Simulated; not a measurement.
**TiGa$_{3}$, single point**

System: TiGa$_{3}$, an experimental structure (space group I4/mmm); the cell holds 4 atoms. Source: COD entry 1533859; the sample's temperature and pressure aren't taken into account, and it need not be the stable phase.

Method: DFT, PBE, PAW, plane waves, scalar-relativistic.

Input file:

```yaml
crystal:
  lattice:
    - [-1.8975, 1.8975, 4.374]
    - [1.8975, -1.8975, 4.374]
    - [1.8975, 1.8975, -4.374]
  atoms:
    - { symbol: Ga, position: [0.5, 0.5, 0.0] }
    - { symbol: Ga, position: [0.75, 0.25, 0.5] }
    - { symbol: Ga, position: [0.25, 0.75, 0.5] }
    - { symbol: Ti, position: [0.0, 0.0, 0.0] }
hamiltonian:
  xc: pbe
  pseudopotentials: { kind: paw }
basis:
  ecutwfc: 420
kpoints:
  mp_grid: { grid: [8, 8, 11] }
scf:
  occupations: { method: fermi_dirac, width: 0.1 }
  lower_state_search: "off"
  algorithm: density_mixing
  max_iter: 70
  mixing: { algorithm: anderson, ndim: 1, beta: 0.7, preconditioner: none }
output:
  forces: true
  stress: true
```

Command:
```sh
dft run input.yaml --threads 2 --pin off --max-ram 5120MiB --backend cpu --events-out ev --progress --plain --runs-dir out
```

What the program printed (shortened):

```
Warning: crystal.symmetry: narrowed to the stabiliser of the k-point mesh — unitary ops 16 → 4; excluded 12 operations that carry a point of the 8×8×11 mesh (shift [0, 0, 0]) off the mesh (the run samples exactly the mesh kpoints.mp_grid names, as under crystal.symmetry.detect: false, and its converged state has the mesh's symmetry, not the crystal's; [...]
Pseudopotentials: kind: paw
Pseudopotential: Ga, paw, valence charge 13, recommended cutoff 420 eV (normal), Ga.paw
Pseudopotential: Ti, paw, valence charge 12, recommended cutoff 420 eV (normal), Ti.paw
Functional definition: PBE
Crystal: 4 atoms, lattice volume = 62.994 Å³
Basis set: ecut = 420 eV, 1227 PW (Γ), exchange–correlation on 72×72×72 points (8 copies of the dense FFT grid, shifted against one another)
Bands: 30, of which v1, the nominal top of the filled ones, is band 26 counted from 1 (25 counted from 0)
Symmetry: 4 space group operations
k-points: 201 of 704
Non-local potential: Ga, projectors of the file, l = 0: 2, l = 1: 2, l = 2: 3, l = 3: 1
Non-local potential: Ti, projectors of the file, l = 0: 3, l = 1: 2, l = 2: 3, l = 3: 1
Initial density: superposition of atomic densities (neutral atoms: chi_scale 0, normalization atom), corrected by the library's trained network
Initial wavefunctions: pseudopotential atomic-orbital guess
Functional: x = pbe(κ = 0.804, μ = 0.2195149727645171), c = pbe(β = 0.06672455060314922)
SCF iter   1: F=—  HF=-13850.231641 eV  |F-HF|=—  |Δ(HF+E_count)|=         —  Δρ=2.24e-3  dr2=3.26e-3  ethr=1.77e-3  ⟨swp⟩=5.6  Hψ=22670  notcnv=0
SCF iter   2: F=—  HF=-13850.234683 eV  |F-HF|=—  |Δ(HF+E_count)|=   3.04e-3  Δρ=4.52e-3  dr2=2.14e-2  ethr=6.40e-6  ⟨swp⟩=2.0  Hψ=13552  notcnv=0
SCF iter   3: F=—  HF=-13850.270604 eV  |F-HF|=—  |Δ(HF+E_count)|=   3.59e-2  Δρ=1.50e-2  dr2=2.58e-1  ethr=6.40e-6  ⟨swp⟩=3.0  Hψ=12847  notcnv=0
SCF iter   4: F=—  HF=-13850.742100 eV  |F-HF|=—  |Δ(HF+E_count)|=   4.71e-1  Δρ=5.95e-2  dr2=4.00e0  ethr=6.40e-6  ⟨swp⟩=3.6  Hψ=20146  notcnv=0
SCF iter   5: F=—  HF=-13856.373167 eV  |F-HF|=—  |Δ(HF+E_count)|=    5.63e0  Δρ=1.46e-1  dr2=2.56e1  ethr=6.40e-6  ⟨swp⟩=5.3  Hψ=25730  notcnv=0  defer=1
SCF iter   6: F=—  HF=-13902.469835 eV  |F-HF|=—  |Δ(HF+E_count)|=    4.61e1  Δρ=6.78e-1  dr2=4.61e2  ethr=6.40e-6  ⟨swp⟩=5.4  Hψ=28692  notcnv=0
SCF iter   7: F=—  HF=-14336.943555 eV  |F-HF|=—  |Δ(HF+E_count)|=    4.34e2  Δρ=1.21e0  dr2=1.60e3  ethr=6.40e-6  ⟨swp⟩=17.6  Hψ=74707  notcnv=0  defer=195
SCF iter   8: F=—  HF=-15184.501339 eV  |F-HF|=—  |Δ(HF+E_count)|=    8.48e2  Δρ=2.90e0  dr2=7.35e3  ethr=6.40e-6  ⟨swp⟩=27.1  Hψ=159078  notcnv=0  defer=261
SCF iter   9: F=—  HF=-19716.683167 eV  |F-HF|=—  |Δ(HF+E_count)|=    4.53e3  Δρ=4.10e0  dr2=1.31e4  ethr=6.40e-6  ⟨swp⟩=46.0  Hψ=270339  notcnv=1112  defer=655
SCF iter  10: F=—  HF=-20006.951032 eV  |F-HF|=—  |Δ(HF+E_count)|=    2.90e2  Δρ=4.42e0  dr2=1.40e4  ethr=6.40e-6  ⟨swp⟩=45.9  Hψ=227730  notcnv=456  defer=519
[... 6 iterations left out ...]
SCF iter  17: F=—  HF=-19572.493817 eV  |F-HF|=—  |Δ(HF+E_count)|=    2.47e2  Δρ=3.89e0  dr2=1.21e4  ethr=6.40e-6  ⟨swp⟩=46.0  Hψ=253313  notcnv=1014  defer=726
SCF iter  18: F=—  HF=-19345.886377 eV  |F-HF|=—  |Δ(HF+E_count)|=    2.27e2  Δρ=3.90e0  dr2=1.21e4  ethr=6.40e-6  ⟨swp⟩=44.0  Hψ=211711  notcnv=28  defer=616
SCF iter  19: F=—  HF=-19598.966066 eV  |F-HF|=—  |Δ(HF+E_count)|=    2.53e2  Δρ=3.90e0  dr2=1.21e4  ethr=6.40e-6  ⟨swp⟩=46.0  Hψ=254265  notcnv=1024  defer=708
SCF iter  20: F=—  HF=-19338.345190 eV  |F-HF|=—  |Δ(HF+E_count)|=    2.61e2  Δρ=3.89e0  dr2=1.21e4  ethr=6.40e-6  ⟨swp⟩=43.9  Hψ=214252  notcnv=38  defer=618
SCF iter  21: F=—  HF=-19589.513758 eV  |F-HF|=—  |Δ(HF+E_count)|=    2.51e2  Δρ=3.90e0  dr2=1.21e4  ethr=6.40e-6  ⟨swp⟩=46.0  Hψ=255959  notcnv=1027  defer=717
SCF iter  22: F=—  HF=-19340.946702 eV  |F-HF|=—  |Δ(HF+E_count)|=    2.49e2  Δρ=3.90e0  dr2=1.21e4  ethr=6.40e-6  ⟨swp⟩=43.8  Hψ=213014  notcnv=21  defer=604
SCF iter  23: F=—  HF=-19592.983653 eV  |F-HF|=—  |Δ(HF+E_count)|=    2.52e2  Δρ=3.90e0  dr2=1.21e4  ethr=6.40e-6  ⟨swp⟩=46.0  Hψ=255213  notcnv=1040  defer=717
SCF iter  24: F=—  HF=-19339.976400 eV  |F-HF|=—  |Δ(HF+E_count)|=    2.53e2  Δρ=3.90e0  dr2=1.21e4  ethr=6.40e-6  ⟨swp⟩=43.7  Hψ=212984  notcnv=31  defer=608
SCF iter  25: F=—  HF=-19591.748934 eV  |F-HF|=—  |Δ(HF+E_count)|=    2.52e2  Δρ=3.90e0  dr2=1.21e4  ethr=6.40e-6  ⟨swp⟩=46.0  Hψ=253825  notcnv=1028  defer=715
SCF iter  26: F=—  HF=-19340.357440 eV  |F-HF|=—  |Δ(HF+E_count)|=    2.51e2  Δρ=3.90e0  dr2=1.21e4  ethr=6.40e-6  ⟨swp⟩=43.9  Hψ=214139  notcnv=36  defer=611
Error: SIGTERM received: cancelled by the caller after 26 completed SCF iterations
```

The mesh has less symmetry than the lattice, which lowers the symmetry of the run.

The run took 4.3 min on 2 threads of Arm Neoverse V2, on a shared host, peak memory 0.54 GiB.
